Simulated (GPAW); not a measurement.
# NiO (Fm-3m) in GPAW: further runs

Aim: see how the results for NiO move with the level of theory and the settings. Levels: RPBE+D3, RPBE, LDA. Tasks: equation of state, band structure.

Everything below comes from runs of GPAW 26.7.0. Logs are shortened: lines on timing, memory, paths and dates and some standing lists are left out, and cuts for length are marked. The log counts tension as positive stress, the text compression.

**Measured values to compare with.**

From “Local correlations, non-local screening, multiplets, and band formation in NiO”, 2012, arxiv:1210.6675, for a bulk crystal of NiO: band gap 4.3 eV.

The runs below are set against these values where they give the same quantity.

## (1) Starting point

The structure is cubic, space group Fm-3m (No. 225). Conventional cell: a = 4.172 Å, b = 4.172 Å, c = 4.172 Å, α = 90.00°, β = 90.00°, γ = 90.00°. Ni (site symmetry m-3m) is surrounded by 6 O at 2.09 Å. O (site symmetry m-3m) has 6 Ni at 2.09 Å as nearest neighbours.

## (2) Equation of state, RPBE+D3, collinear spin, ferromagnetic start

File run.py:

```python
from ase.calculators.mixing import SumCalculator
from ase.eos import EquationOfState
from ase.io import Trajectory, read
from ase.units import GPa
from dftd3.ase import DFTD3
from gpaw import GPAW, PW

atoms = read('NiO.cif')
atoms.set_initial_magnetic_moments([1.0, 0.0])

traj = Trajectory('eos.traj', 'w')
volumes, energies = [], []
for x in [0.94, 0.96, 0.98, 1.0, 1.02, 1.04, 1.06]:
    a = atoms.copy()
    a.set_cell(atoms.cell * x**(1 / 3), scale_atoms=True)
    calc = GPAW(mode=PW(800),
                xc='RPBE',
                kpts={'size': (8, 8, 8), 'gamma': True},
                occupations={'name': 'fermi-dirac', 'width': 0.05},
                nbands=22,
                convergence={'density': 1e-05, 'energy': 1e-05},
                maxiter=150,
                txt=f'eos-{x:.2f}.txt')
    a.calc = SumCalculator([calc, DFTD3(method='rpbe', damping='d3zero')])
    energies.append(a.get_potential_energy())
    volumes.append(a.get_volume())
    p = -a.get_stress()[:3].mean() / GPa
    calc.write(f'eos-{x:.2f}.gpw')
    traj.write(a)
    print(f'{x:.2f} {volumes[-1]:10.4f} A^3 {energies[-1]:14.6f} eV {p:9.3f} GPa', flush=True)

v0, e0, B = EquationOfState(volumes, energies, eos='birchmurnaghan').fit()
print(f'V0 = {v0:.4f} A^3, E0 = {e0:.6f} eV, B0 = {B / GPa:.2f} GPa')
```

File NiO.cif:

```cif
data_NiO
_cell_length_a 2.94991039
_cell_length_b 2.94991039
_cell_length_c 2.94991039
_cell_angle_alpha 60.00000000
_cell_angle_beta 60.00000000
_cell_angle_gamma 60.00000000
_space_group_name_H-M_alt 'P1'
_space_group_name_Hall 'P 1'
_space_group_IT_number 1
loop_
_space_group_symop_operation_xyz
'x,y,z'
loop_
_atom_site_label
_atom_site_type_symbol
_atom_site_symmetry_multiplicity
_atom_site_Wyckoff_symbol
_atom_site_fract_x
_atom_site_fract_y
_atom_site_fract_z
_atom_site_occupancy
Ni1 Ni 1 a 0.0000000000 0.0000000000 0.0000000000 1
O1 O 1 a 0.5000000000 0.5000000000 0.5000000000 1
```

Potentials or basis: the program's PAW data sets (release 1.2.1) made for this functional, pw.

Launch:

```
OMP_NUM_THREADS=1 python run.py
```

The program printed:

```text
__  _  _
 | _ |_)|_||  |
 |__||  | ||/\| - 26.7.0

Input parameters:
  mode=PW(ecut=800.0),
  convergence={'density': 1e-05, 'energy': 1e-05},
  kpts=MonkhorstPack(size=(8, 8, 8), gamma=True),
  maxiter=150,
  nbands=22,
  occupations=Occupations(name='fermi-dirac', width=0.05),
  xc=XC(name='RPBE')

Diagonalizing LCAO Hamiltonian
Converting LCAO to pw mode

               O

       Ni

Atoms  # Å, Bohr magnetons
|   | symbol |        x |        y |        z |    initial magnetic moments |
|---|--------|----------|----------|----------|-----------------------------|
| 0 |     Ni | 0.000000 | 0.000000 | 0.000000 | ( 0.0000,  0.0000,  1.0000) |
| 1 |      O | 2.910042 | 1.680113 | 1.188020 | ( 0.0000,  0.0000,  0.0000) |

Unit cell  # Å
| periodic |        x |        y |        z |  lengths |    angles |
|----------|----------|----------|----------|----------|-----------|
|      yes | 2.910042 | 0.000000 | 0.000000 | 2.910042 | 60.000000 |
|      yes | 1.455021 | 2.520170 | 0.000000 | 2.910042 | 60.000000 |
|      yes | 1.455021 | 0.840057 | 2.376039 | 2.910042 | 60.000000 |

Number of symmetries: 48
Symmetry operations  # r_c * U_cc + t_c -> r_c
|    | kind |            matrix            |
|----|------|------------------------------|
|  0 |  σ   |  1, 0, 0,  1, 0,-1,  1,-1, 0 |
|  1 |  C2  |  1, 0, 0,  1,-1, 0,  1, 0,-1 |
|  2 |  E   |  1, 0, 0,  0, 1, 0,  0, 0, 1 |
|  3 |  σ   |  1, 0, 0,  0, 0, 1,  0, 1, 0 |
|  4 |  C4  |  1, 0,-1,  1, 0, 0,  1,-1, 0 |
|  5 |  S6  |  1, 0,-1,  1,-1, 0,  1, 0, 0 |
|  6 |  σ   |  1, 0,-1,  0, 1,-1,  0, 0,-1 |
|  7 |  C3  |  1, 0,-1,  0, 0,-1,  0, 1,-1 |
|  8 |  S6  |  1,-1, 0,  1, 0, 0,  1, 0,-1 |
|  9 |  C4  |  1,-1, 0,  1, 0,-1,  1, 0, 0 |
| 10 |  C3  |  1,-1, 0,  0,-1, 1,  0,-1, 0 |
| 11 |  σ   |  1,-1, 0,  0,-1, 0,  0,-1, 1 |
| 12 |  σ   |  0, 1, 0,  1, 0, 0,  0, 0, 1 |
| 13 |  C4  |  0, 1, 0,  0, 1,-1, -1, 1, 0 |
| 14 |  C3  |  0, 1, 0,  0, 0, 1,  1, 0, 0 |
| 15 |  S6  |  0, 1, 0, -1, 1, 0,  0, 1,-1 |
| 16 |  C2  |  0, 1,-1,  1, 0,-1,  0, 0,-1 |
| 17 |  σ   |  0, 1,-1,  0, 1, 0, -1, 1, 0 |
| 18 |  S4  |  0, 1,-1,  0, 0,-1,  1, 0,-1 |
| 19 |  C4  |  0, 1,-1, -1, 1, 0,  0, 1, 0 |
| 20 |  C3  |  0, 0, 1,  1, 0, 0,  0, 1, 0 |
| 21 |  σ   |  0, 0, 1,  0, 1, 0,  1, 0, 0 |
| 22 |  S6  |  0, 0, 1,  0,-1, 1, -1, 0, 1 |
| 23 |  C4  |  0, 0, 1, -1, 0, 1,  0,-1, 1 |
| 24 |  S4  |  0, 0,-1,  1, 0,-1,  0, 1,-1 |
| 25 |  C3  |  0, 0,-1,  0, 1,-1,  1, 0,-1 |
| 26 |  C2  |  0, 0,-1,  0,-1, 0, -1, 0, 0 |
| 27 |  S6  |  0, 0,-1, -1, 0, 0,  0,-1, 0 |
| 28 |  S4  |  0,-1, 1,  1,-1, 0,  0,-1, 0 |
| 29 |  C4  |  0,-1, 1,  0, 0, 1, -1, 0, 1 |
| 30 |  C2  |  0,-1, 1,  0,-1, 0,  1,-1, 0 |
| 31 |  σ   |  0,-1, 1, -1, 0, 1,  0, 0, 1 |
| 32 |  C3  |  0,-1, 0,  1,-1, 0,  0,-1, 1 |
| 33 |  S6  |  0,-1, 0,  0, 0,-1, -1, 0, 0 |
| 34 |  S4  |  0,-1, 0,  0,-1, 1,  1,-1, 0 |
| 35 |  C2  |  0,-1, 0, -1, 0, 0,  0, 0,-1 |
| 36 |  C2  | -1, 1, 0,  0, 1, 0,  0, 1,-1 |
| 37 |  S6  | -1, 1, 0,  0, 1,-1,  0, 1, 0 |
| 38 |  S4  | -1, 1, 0, -1, 0, 1, -1, 0, 0 |
| 39 |  C3  | -1, 1, 0, -1, 0, 0, -1, 0, 1 |
| 40 |  S6  | -1, 0, 1,  0, 0, 1,  0,-1, 1 |
| 41 |  C2  | -1, 0, 1,  0,-1, 1,  0, 0, 1 |
| 42 |  C3  | -1, 0, 1, -1, 1, 0, -1, 0, 0 |
| 43 |  S4  | -1, 0, 1, -1, 0, 0, -1, 1, 0 |
| 44 |  C2  | -1, 0, 0,  0, 0,-1,  0,-1, 0 |
| 45 |  i   | -1, 0, 0,  0,-1, 0,  0, 0,-1 |
| 46 |  σ   | -1, 0, 0, -1, 1, 0, -1, 0, 1 |
| 47 |  C2  | -1, 0, 0, -1, 0, 1, -1, 1, 0 |

BZ-sampling:
  Number of BZ points: 512
  Number of IBZ points: 29

  Monkhorst-Pack size: [8, 8, 8]
  Monkhorst-Pack shift: [0.0625, 0.0625, 0.0625]

K-points  # in reciprocal-cell coordinates
|     |                                coordinates |     weight |
|-----|--------------------------------------------|------------|
|   0 | (  0.00000000,   0.00000000,   0.00000000) | 0.00195312 |
|   1 | (  0.12500000,   0.12500000,   0.00000000) | 0.01171875 |
|   2 | (  0.12500000,   0.12500000,   0.12500000) | 0.01562500 |
|   3 | (  0.25000000,   0.12500000,   0.12500000) | 0.02343750 |
|   4 | (  0.25000000,   0.25000000,   0.00000000) | 0.01171875 |
|   5 | (  0.25000000,   0.25000000,   0.12500000) | 0.04687500 |
|   6 | (  0.25000000,   0.25000000,   0.25000000) | 0.01562500 |
|   7 | (  0.37500000,   0.25000000,  -0.37500000) | 0.04687500 |
|   8 | (  0.37500000,   0.25000000,   0.12500000) | 0.04687500 |
|   9 | (  0.37500000,   0.25000000,   0.25000000) | 0.04687500 |
| ... |                                            |            |
|  28 | (  0.50000000,   0.50000000,   0.50000000) | 0.00781250 |

Plane wave coefficients: 934
Cutoff: 800.0 eV

Spin-components: 2 (collinear spins)
Bands:           22
Projectors:      11
Spin-degeneracy: 1
Datatype:        complex128

Parallelization:
  kpt:    1
  domain: 1
  band:   1

Density:
  Valence electrons: 22.0
  Components: 2
  Grid points: [20 20 20]
  Charge: 0.0  # |e|

Potential:
  Grid points: [20 20 20]

species:
  Ni:
    name:    Nickel
    Z:       28.0
    valence: 16
    core:    12
    charge:  0.0  # [|e|]
    compensation charges:
      type: gauss
      rc: 0.36  # [Å]
      lmax: 2
    cutoffs:
      filter: 2.14  # [Å]
      core: 1.98  # [Å]
    projectors
    | kind |    occ | energy [eV] | rcut [Å] |
    |------|--------|-------------|----------|
    |   4s |  2.000 |      -5.557 |    1.164 |
    |   3p |  6.000 |     -71.403 |    1.207 |
    |   4p |  0.000 |      -1.222 |    1.207 |
    |   3d |  8.000 |      -8.814 |    1.138 |
    |    s |        |      21.654 |    1.164 |
    |    d |        |      18.397 |    1.138 |

    Using partial waves for Ni as LCAO basis

  O:
    name:    Oxygen
    Z:       8.0
    valence: 6
    core:    2
    charge:  0.0  # [|e|]
    compensation charges:
      type: gauss
      rc: 0.21  # [Å]
      lmax: 2
    cutoffs:
      filter: 1.17  # [Å]
      core: 0.83  # [Å]
    projectors
    | kind |    occ | energy [eV] | rcut [Å] |
    |------|--------|-------------|----------|
    |   2s |  2.000 |     -24.041 |    0.688 |
    |   2p |  4.000 |      -8.984 |    0.598 |
    |    s |        |       3.170 |    0.688 |
    |    p |        |      18.228 |    0.598 |
    |    d |        |       0.000 |    0.619 |

    Using partial waves for O as LCAO basis

Reference energy: -43416.493437  # eV

eigensolver:
  PPCG
  Converge bands: occupied
  niter=2

density mixing:
  MSR1-Mixer
  Pratt-step length: 0.05
  Maximum mixing coefficient: 0.75
  Old densities: 10
  SVD Regularization: 0.005
  Good broyden scale: 1.0
  Trust region scale: 1.0
  Backstep threshold: 4.0
  History deletion threshold: 6.0
  Fourier metric: weight=20.0, sigma=0.015

occupation numbers:
  Fermi-Dirac:
    width: 0.0500  # eV

poisson solver:
  ecut: 6400.0  # eV

xc functional:
  name: RPBE with 2 nearest neighbor stencil

convergence criteria:
- Maximum integral of absolute [dens]ity change: 1e-05 electrons / valence electron
- Maximum [total energy] change in last 3 cyles: 1e-05 eV / valence electron
- Maximum integral of absolute [eigenst]ate change: 4e-08 eV^2 / valence electron
maximum number of iterations: 150

SCF iterations
|iter     | |      energy | eigst |  dens |  magmom |
|---------|-|-------------|-------|-------|---------|
|iter:   1| |  -12.627161 | +0.16 |       |  +1.0004|
|iter:   2| |  -12.517947 | -2.37 | -1.12 |  +0.9920|
|iter:   3| |  -12.284219 | -2.21 | -1.16 |  +0.8682|
|iter:   4| |  -12.335048 | -2.73 | -1.74 |  +0.8654|
|iter:   5| |  -12.285032 | -3.52 | -1.69 |  +0.8537|
|iter:   6| |  -12.299631 | -3.63 | -2.13 |  +0.8751|
|iter:   7| |  -12.303257 | -5.30 | -2.29 |  +0.9142|
|iter:   8| |  -12.335485 | -3.08 | -2.30 |  +1.4648|
|iter:   9| |  -10.216380 | -1.61 | -2.06 |  +4.2090|
|iter:  10| |  -12.312276 | -1.49 | -0.95 |  +1.0262|
|iter:  11| |  -12.329947 | -3.36 | -2.37 |  +1.3874|
|iter:  12| |  -12.348737 | -3.23 | -2.17 |  +1.8103|
|iter:  13| |  -12.348864 | -4.62 | -2.32 |  +1.7632|
|iter:  14| |  -12.348383 | -4.34 | -2.69 |  +1.8624|
|iter:  15| |  -12.347279 | -4.22 | -2.69 |  +1.7211|
|iter:  16| |  -12.348272 | -4.17 | -2.78 |  +1.8730|
|iter:  17| |  -12.347491 | -4.23 | -2.59 |  +1.7270|
|iter:  18| |  -12.349110 | -4.68 | -2.82 |  +1.8145|
|iter:  19| |  -12.348727 | -5.41 | -3.15 |  +1.7774|
|iter:  20| |  -12.348977 | -6.03 | -3.48 |  +1.7955|
|iter:  21| |  -12.348901 | -7.01 | -3.73 |  +1.7890|
|iter:  22| |  -12.348903c| -8.33c| -5.30c|  +1.7892|

Converged in 22 steps
Energy contributions relative to reference atoms: (reference = -43416.493437)

Energy contributions:
  Kinetic:          32.366019
  Coulomb:         -27.123822
  Zero:              0.286705
  External:          0.000000
  Xc:              -17.873942
  Entropy:          -0.007728
  Spinorbit:         0.000000
  ----------------------------
  Free energy:     -12.352767
  Extrapolated:    -12.348903

dipole moment: (-11.669723, -6.737518, -4.764144)  # |e|*Ang

Total magnetic moment: (0.000000, 0.000000, 1.789185)

Local magnetic moments
|        x |        y |        z |
|----------|----------|----------|
| 0.000000 | 0.000000 | 1.489527 |  # Ni   0
| 0.000000 | 0.000000 | 0.216460 |  # O    1

Fermi level: 9.015
Eigenvalues  # (at kpt = [0.000, 0.000, 0.000])
| band index |      eig [eV] | occ [0-1] |      eig [eV] | occ [0-1] |
|------------|---------------|-----------|---------------|-----------|
|          0 |       -56.028 |     1.000 |       -54.184 |     1.000 |
|        ... |               |           |               |           |
|          4 |         5.624 |     1.000 |         6.151 |     1.000 |
|          5 |         5.624 |     1.000 |         6.151 |     1.000 |
|          6 |         5.624 |     1.000 |         6.151 |     1.000 |
|          7 |         5.643 |     1.000 |         6.934 |     1.000 |
|          8 |         5.643 |     1.000 |         6.941 |     1.000 |
|          9 |         6.104 |     1.000 |         6.943 |     1.000 |
[... 8 lines left out ...]
|         18 |        31.676 |     0.000 |        32.180 |     0.000 |
|         19 |        31.677 |     0.000 |        32.180 |     0.000 |
|        ... |               |           |               |           |
|         21 |        35.020 |     0.000 |        35.732 |     0.000 |

No gap
No difference between direct/indirect transitions

Stress tensor  # eV/Ang^3
|         x |         y |         z |
|-----------|-----------|-----------|
| -0.178368 |  0.000000 | -0.000000 |
|  0.000000 | -0.178368 |  0.000000 |
| -0.000000 |  0.000000 | -0.178368 |

# Writing to eos-0.96.gpw (mode='')
```

It took 2.9 min on 1 thread of Intel Xeon 6975P-C (Granite Rapids), shared host; peak memory 0.3 GiB.

What came out:

| Item | Value |
| --- | --- |
| Equilibrium volume | 9.09 Å³/atom (rough: see the caveat) |
| Bulk modulus | 829 GPa (rough) |

Energy against volume, from the lowest point:
| volume (Å³/atom) | energy (meV/atom) |
| --- | --- |
| 8.531 | 91.73 |
| 8.713 | 59.50 |
| 8.894 | 33.44 |
| 9.076 | 13.75 |
| 9.257 | 0.00 |
| 9.439 | 87.05 |
| 9.620 | 92.10 |

Caveat: the energies scatter about the fit; the fit is doubtful: noisy points or a state that changes with volume.

## (3) Equation of state, RPBE, collinear spin, ferromagnetic start

run.py, as its differences from that of step 2:

```diff
@@ -1,9 +1,14 @@
-from ase.calculators.mixing import SumCalculator
+from ase import Atoms
 from ase.eos import EquationOfState
-from ase.io import Trajectory, read
+from ase.io import Trajectory
 from ase.units import GPa
-from dftd3.ase import DFTD3
 from gpaw import GPAW, PW
 
-atoms = read('NiO.cif')
+atoms = Atoms(['Ni', 'O'],
+              cell=[[0.0, 2.0859016414, 2.0859016414],
+                    [2.0859016414, 0.0, 2.0859016414],
+                    [2.0859016414, 2.0859016414, 0.0]],
+              scaled_positions=[[0.0, 0.0, 0.0],
+                                [0.5, 0.5, 0.5]],
+              pbc=True)
 atoms.set_initial_magnetic_moments([1.0, 0.0])
@@ -23,4 +28,4 @@
                 txt=f'eos-{x:.2f}.txt')
-    a.calc = SumCalculator([calc, DFTD3(method='rpbe', damping='d3zero')])
-    energies.append(a.get_potential_energy())
+    a.calc = calc
+    energies.append(a.get_potential_energy(force_consistent=True))
     volumes.append(a.get_volume())
```

Potentials or basis: the program's PAW data sets (release 1.2.1) made for this functional, pw.

Launch:

```
OMP_NUM_THREADS=1 python run.py
```

It took 3.4 min on 1 thread of Intel Xeon 6975P-C (Granite Rapids), shared host; peak memory 0.24 GiB.

It converged, with:

```yaml
Equilibrium_volume: "9.26 Å³/atom (rough: see the caveat)"
Bulk_modulus: 1582 GPa (rough)
```

Energy against volume, from the lowest point:
```
volume (Å³/atom)  energy (meV/atom)
           8.531             119.35
           8.713              83.44
           8.894              54.03
           9.076              30.70
           9.257              12.88
           9.439               0.00
           9.620              96.72
```

Caveat: the energies scatter about the fit; the fit is doubtful: noisy points or a state that changes with volume.

[end of part 1 of 2]
